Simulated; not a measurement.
The system is BiClO.

```
Bi Cl O
1.0
     3.88551    0.00000    0.00000
     0.00000    3.88551    0.00000
     0.00000    0.00000    7.34890
Bi Cl O
2 2 2
Cartesian
  0.0000 1.9428 4.9308
  1.9428 0.0000 2.4181
  1.9428 0.0000 6.2671
  0.0000 1.9428 1.0818
  1.9428 1.9428 3.6745
  0.0000 0.0000 3.6745
```

- Program: an electronic-structure code
- Task: relaxation of cell and atoms
- Functional: BLYP
- Dispersion: D4
- Potentials or basis: built-in PAW
- Cutoff: 420 eV (not typed: the program's choice for these potentials)
- k mesh: 7 × 7 × 4
- Occupations: fermi-dirac, width 0.05 eV
- Spin: no spin polarisation

At the start: volume 18.49 Å³/atom.

How do energy, volume and symmetry change on relaxing?

It ends after 8 steps and the volume is 18.97 Å³/atom (+2.6 %); space group P4/nmm (No. 129, to 0.05 Å).

Step by step:
```
step  energy change (eV)  largest force (eV/Å)  volume (Å³)
   1              0.0000                0.5518       110.95
   2             -0.0213                0.3658       115.80
   3             -0.0423                0.0320       114.23
   4             -0.0438                0.0236       113.62
   5             -0.0437                0.0029       113.76
   6             -0.0497                0.0019       113.76
   7             -0.0496                0.0032       113.82
   8             -0.0497                0.0032       113.82
```

Final structure:
```cif
data_structure
_symmetry_space_group_name_H-M 'P 1'
_symmetry_Int_Tables_number 1
_cell_length_a 3.9366
_cell_length_b 3.9366
_cell_length_c 7.3443
_cell_angle_alpha 90.000
_cell_angle_beta 90.000
_cell_angle_gamma 90.000
_cell_volume 113.82
loop_
_atom_site_label
_atom_site_type_symbol
_atom_site_fract_x
_atom_site_fract_y
_atom_site_fract_z
_atom_site_occupancy
Bi1 Bi 0.00000 0.50000 0.67377 1
Bi2 Bi 0.50000 0.00000 0.32623 1
Cl1 Cl 0.50000 0.00000 0.85701 1
Cl2 Cl 0.00000 0.50000 0.14299 1
O1 O 0.50000 0.50000 0.50000 1
O2 O 0.00000 0.00000 0.50000 1
```

The cell as given is a measured one (18.49 Å³/atom); BLYP+D4 puts the equilibrium volume +2.6 % from it, thermal expansion not counted.

Caveat: the plane-wave basis is chosen anew once the cell has moved, so the energies of steps on either side of that aren't comparable; the PAW data sets come from PBE, with cores solved anew for the run's functional, which leaves a small shift of forces and pressure.

Run time: the BLYP+D4 cell relaxation behind this (6 atoms in its input) took 35 s on 2 threads of Arm Neoverse V1, with a peak memory of 0.44 GiB. Command: `dft run input.yaml --threads 2 --pin off --max-ram 5632MiB --backend cpu --events-out ev --progress --plain --runs-dir out`. The host was shared with other jobs. The program was a development build.
